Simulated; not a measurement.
NbRh:

```
CELL_PARAMETERS angstrom
2.84200 0.00000 0.00000
0.00000 2.84200 0.00000
0.00000 0.00000 3.80900
ATOMIC_POSITIONS crystal
Rh 0.50000 0.50000 0.50000
Nb 0.00000 0.00000 0.00000
```

```yaml
Program: an electronic-structure code
Task: relaxation of cell and atoms
Functional: revPBE
Dispersion: D3(BJ)
Potentials_or_basis: built-in PAW
Cutoff: "420 eV (not typed: the program's choice for these potentials)"
k_mesh: 9 × 9 × 7
Occupations: fermi-dirac, width 0.05 eV
Spin: no spin polarisation
```

At the start: volume 15.38 Å³/atom.

Problem. How do energy, volume and symmetry change on relaxing?

Solution. It ends after 5 steps and the volume is 15.07 Å³/atom (-2.1 %); space group P4/mmm (No. 123, to 0.05 Å).

Step by step:
```
step  energy change (eV)  largest force (eV/Å)  volume (Å³)
   1              0.0000                0.0000        30.77
   2             -0.0144                0.0000        30.18
   3             -0.0145                0.0000        30.14
   4             -0.0145                0.0000        30.13
   5             -0.0142                0.0000        30.13
```

Final structure:
```xyz
2
Lattice="2.8047 0.0000 0.0000 0.0000 2.8047 0.0000 0.0000 0.0000 3.8305" Properties=species:S:1:pos:R:3 pbc="T T T"
Rh    1.4023    1.4023    1.9152
Nb    0.0000    0.0000    0.0000
```

Caveat: the plane-wave basis is chosen anew once the cell has moved, so the energies of steps on either side of that aren't comparable; pairwise dispersion overbinds metals, which lowers pressure and volume; the PAW data sets come from PBE, with cores solved anew for the run's functional, which leaves a small shift of forces and pressure.

The revPBE+D3(BJ) cell relaxation behind this (2 atoms in its input) needed 6.6 s (wall time) on 2 threads of Arm Neoverse V2, with a peak memory of 0.33 GiB. The command was `dft run input.yaml --threads 2 --pin off --max-ram 5632MiB --backend cpu --events-out ev --progress --plain --runs-dir out`. The host was shared, and the program was a development build.
